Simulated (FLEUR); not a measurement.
FeO (Wuestite): equation of state with LDA

FeO (Wuestite):

```
Fe O
1.0
     1.51882    0.87689    2.51958
    -1.51882    0.87689    2.51958
     0.00000   -1.75378    2.51958
Fe O
1 1
Cartesian
  0.0000 0.0000 0.0000
  0.0000 0.0000 3.7794
```

```json
{
 "Program": "FLEUR MaX-R8.1 (later development tree)",
 "Task": "equation of state",
 "Functional": "LDA",
 "Potentials or basis": "all-electron",
 "Basis": "FLAPW",
 "Kmax": "4.71 1/bohr",
 "k mesh": "11 × 11 × 11",
 "Occupations": "fermi-dirac, width 0.05 eV",
 "Spin": "collinear spin, program default start"
}
```

```json
{
 "Equilibrium volume": "9.19 Å³/atom (rough: see the caveat)",
 "Bulk modulus at fixed shape and positions": "219 GPa (rough)"
}
```

Energy against volume, from the lowest point:
| volume (Å³/atom) | energy (meV/atom) |
| --- | --- |
| 9.463 | 0.00 |
| 9.664 | 10.03 |
| 10.067 | 43.57 |
| 10.470 | 92.36 |
| 10.671 | 121.45 |

Caveat: the minimum lies near or beyond the end of the volumes run; the cell was scaled at fixed shape and fractional positions, which overstates the stiffness of a crystal with free parameters, most of all of layers and chains.
